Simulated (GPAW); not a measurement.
Wanted: a Python script for a GPAW 26.7.0 run.

* Task: single point
* Functional: PBE
* Potentials or basis: GPAW PAW data sets (gpaw-data 1.2.1)
* Cutoff: 600 eV
* Basis: pw
* k mesh: 7 × 7 × 7
* Occupations: fermi-dirac, width 0.05 eV
* Spin: no spin polarisation
* Maxiter: 150

The structure of TlCl lies in TlCl.cif:

```cif
data_TlCl
_cell_length_a 4.55313236
_cell_length_b 4.55313236
_cell_length_c 4.55313236
_cell_angle_alpha 60.00000000
_cell_angle_beta 60.00000000
_cell_angle_gamma 60.00000000
_space_group_name_H-M_alt 'P1'
_space_group_name_Hall 'P 1'
_space_group_IT_number 1
loop_
_space_group_symop_operation_xyz
'x,y,z'
loop_
_atom_site_label
_atom_site_type_symbol
_atom_site_symmetry_multiplicity
_atom_site_Wyckoff_symbol
_atom_site_fract_x
_atom_site_fract_y
_atom_site_fract_z
_atom_site_occupancy
Tl1 Tl 1 a 0.0000000000 0.0000000000 0.0000000000 1
Cl1 Cl 1 a 0.5000000000 0.5000000000 0.5000000000 1
```

The cell comes from a database or a generator and needn't be the stable form of this composition.

These files were run (other wordings do the same):

run.py

```python
from ase.io import read
from gpaw import PW
from gpaw.dft import DFT

atoms = read('TlCl.cif')

dft = DFT(atoms,
          mode=PW(600),
          xc='PBE',
          kpts={'size': (7, 7, 7), 'gamma': True},
          occupations={'name': 'fermi-dirac', 'width': 0.05},
          nbands=19,
          convergence={'density': 1e-05, 'energy': 1e-05},
          maxiter=150,
          txt='gpaw.txt')
print(f'Energy: {dft.calculate_energy():.6f} eV')
print('Forces (eV/A):')
print(dft.calculate_forces().round(4))
print('Stress (eV/A^3):', dft.calculate_stress().round(6))
dft.write_gpw_file('gs.gpw')
```

Potentials or basis: GPAW PAW data sets (gpaw-data 1.2.1), pw.

The run is started by

```sh
$ OMP_NUM_THREADS=1 python run.py
```

Results of the run:

| Quantity | Value |
| --- | --- |
| Pressure | 0.7 GPa |
| Band gap on the k mesh | 2.67 eV, direct |

Caveat: spin-orbit coupling is left out, which as a rule narrows the gap of such compounds by several tenths of an eV; an odd mesh through Γ misses points on the zone boundary, where band edges often lie.

It took 16 s on 1 thread of Arm Neoverse V2, with other jobs on the host, peak memory 0.17 GiB.
